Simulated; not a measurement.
A 2-atom cell of LaN started from a crystallographic database: a relaxation of cell and atoms in a PAW code (PBE). The input holds the cell as the database lists it.

Input file:
```yaml
crystal:
  lattice:
    - [0.0, 2.645, 2.645]
    - [2.645, 0.0, 2.645]
    - [2.645, 2.645, 0.0]
  atoms:
    - { symbol: La, position: [0.0, 0.0, 0.0] }
    - { symbol: "N", position: [0.5, 0.5, 0.5] }
kpoints:
  mp_grid: { grid: [8, 8, 8] }
hamiltonian:
  xc: pbe
scf:
  occupations: { method: fermi_dirac, width: 0.02 }
relax:
  f_tol: 0.005
  cell: {}
```

Command: `dft run input.yaml --threads 2 --pin off --max-ram 2211MiB --backend cpu --events-out ev --progress --plain --runs-dir out`.

Task: It took 5.3 s on 2 threads of Arm Neoverse N1, on a shared host, load about 0.9 per core. What peak of host memory did it reach?

Result: About 0.31 GiB.

Task: What does the program print?

Result: Main lines of the log:
```
Pseudopotential: La, paw, valence charge 11, recommended cutoff 420 eV (normal)
Pseudopotential: N, paw, valence charge 5, recommended cutoff 420 eV (normal)
Functional definition: PBE
Crystal: 2 atoms, lattice volume = 37.009 Å³
Basis set: ecut = 420 eV, 725 PW (Γ)
Bands: 12, of which v1, the nominal top of the filled ones, is band 8 counted from 1 (7 counted from 0)
Symmetry: 48 space group operations
Space group: Fm-3m (ITA 225)
k-points: 29 of 512
SCF iter   1: HF=-6636.647455 eV  Δρ=1.19e-3  dr2=6.00e-4
preconditioner: auto → none  [σ=0.020 eV  ℏωp=22.8 eV]
SCF iter   2: HF=-6636.647477 eV  Δρ=1.58e-3  dr2=1.14e-3
SCF iter   3: HF=-6636.647302 eV  Δρ=3.15e-4  dr2=2.20e-5
SCF iter   4: HF=-6636.647336 eV  Δρ=4.69e-5  dr2=8.14e-7
SCF iter   5: HF=-6636.647336 eV  Δρ=1.47e-5  dr2=2.90e-8
SCF iter   6: HF=-6636.647336 eV  Δρ=4.77e-6  dr2=3.68e-9
SCF 1 converged in 6 iterations: F = -6636.647336 eV  dr2 = 3.68e-9
relax step 1: F+E_penalty+E_count = -6636.64733648 eV  P = +1.359 GPa  Ω = 37.009 Å³
SCF 2 converged in 6 iterations: F = -6636.637582 eV  dr2 = 3.60e-10
relax step 2: F+E_penalty+E_count = -6636.63758212 eV  P = -3.005 GPa  Ω = 38.406 Å³  (rejected)
SCF 3 converged in 8 iterations: F = -6636.648405 eV  dr2 = 3.27e-13
relax step 3: F+E_penalty+E_count = -6636.64840545 eV  P = -0.062 GPa  Ω = 37.433 Å³
SCF 4 converged in 4 iterations: F = -6636.648437 eV  dr2 = 1.14e-9
relax step 4: F+E_penalty+E_count = -6636.64843653 eV  P = -0.002 GPa  Ω = 37.414 Å³
SCF 5 converged in 5 iterations: F = -6636.649053 eV  dr2 = 6.90e-12
relax step 5: F+E_penalty+E_count = -6636.64905308 eV  P = +0.025 GPa  Ω = 37.414 Å³  (SCF on a basis re-selected at this cell)
SCF converged after 5 iterations
Free energy (F): -6636.649053 eV
Internal energy: -6636.648764 eV  (E = F + TS)
E sigma→0 (E₀):  -6636.648909 eV
Entropy (-TS):   -0.000289 eV (-0.144 meV/atom)
Fermi energy:    11.597394 eV
--- Forces (eV/Å), atoms counted from 1 ---
  atom   1  La      0.00000      0.00000      0.00000
  atom   2  N       0.00000      0.00000      0.00000
--- Stress (GPa, compression-positive) ---
        0.024630       0.000000       0.000000
        0.000000       0.024630       0.000000
        0.000000       0.000000       0.024630
  P = ⅓ Tr σ = 0.0246 GPa (0.246 kbar)
--- Relaxed structure (4 steps of the walk, 3 accepted, 1 SCFs on fresh bases) ---
  F+E_penalty+E_count = -6636.64905308 eV
  cell:  # Å, volume = 37.4142 Å³
    - [0.000000, 2.654620, 2.654620]
    - [2.654620, 0.000000, 2.654620]
    - [2.654620, 2.654620, 0.000000]
  atoms:
    - { symbol: La, position: [0.000000, 0.000000, 0.000000] }
    - { symbol: N, position: [0.500000, 0.500000, 0.500000] }
```
Iteration counts and the last digits belong to this one run.

In 4 steps the volume changed by +1.1 %; between the first SCF and the last, each on a basis chosen for its cell, the energy fell by 0.9 meV an atom. At the end: it is cubic, Fm-3m (No. 225); a = 5.309 Å in the conventional setting, 18.71 Å³ an atom. La is surrounded by 6 N at 2.65 Å; N is surrounded by 6 La at 2.65 Å.

(Simulation; spin polarisation is off.)
